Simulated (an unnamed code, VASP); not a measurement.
**Two plane-wave programs on TlCl**

```
CELL_PARAMETERS angstrom
3.87292 0.00000 0.00000
0.00000 3.87292 0.00000
0.00000 0.00000 3.75732
ATOMIC_POSITIONS crystal
Tl 0.00000 0.00000 0.00000
Cl 0.50000 0.50000 0.50000
```

Change from the starting cell: z stretched by -2 % at fixed volume, PAW files.

Alike in both runs: task electric field gradients; functional PBE; k mesh 8 × 8 × 8; occupations fermi-dirac, width 0.02 eV; no spin polarisation.

```csv
,VASP,unnamed code
version,VASP 6.6.1,unnamed code
potentials or method,"VASP PAW PBE potentials, release 64 (Tl_d, Cl)","PAW with the unnamed code's default frozen-core files, scalar-relativistic"
plane-wave cutoff (eV),520,420
valence electrons in the cell,20,20
```

The unnamed code gave:

| Item | Value |
| --- | --- |
| gap on the k mesh at the Fermi level (eV) | 1.93 |
| pressure (GPa) | 1.3 |
| largest component of the traceless stress (GPa) | 0.56 |
| Vzz of the field gradient on the site that differs most (V/Å²) | 6.4 |

What did VASP give for the same quantities?

gap on the k mesh at the Fermi level (eV): 1.94; pressure (GPa): 1.2; largest component of the traceless stress (GPa): 0.56; Vzz of the field gradient on the site that differs most (V/Å²): 1.7.

The unnamed code warned: «gradients_without_spin_orbit».

Caveats: spin-orbit coupling is left out, which as a rule narrows the gap of such compounds by several tenths of an eV. A k mesh can miss the band edges.

Cost of the runs:

|  | VASP | unnamed code |
| --- | --- | --- |
| wall time | not given | 5.8 s |
| run on | 1 core | 1 thread |
| processor | Intel Xeon 6975P-C (Granite Rapids) | not recorded |
| launch command | `mpirun -np 1 vasp_std > vasp.out` | `dft run input.yaml --threads 1 --pin off --max-ram 2048MiB --backend cpu --events-out ev --progress --plain --runs-dir out` |

Each run was timed once on a host shared with other jobs, which can slow it. A time includes anything else that the run computed. The unnamed code was a development build. These times show the scale of the cost.
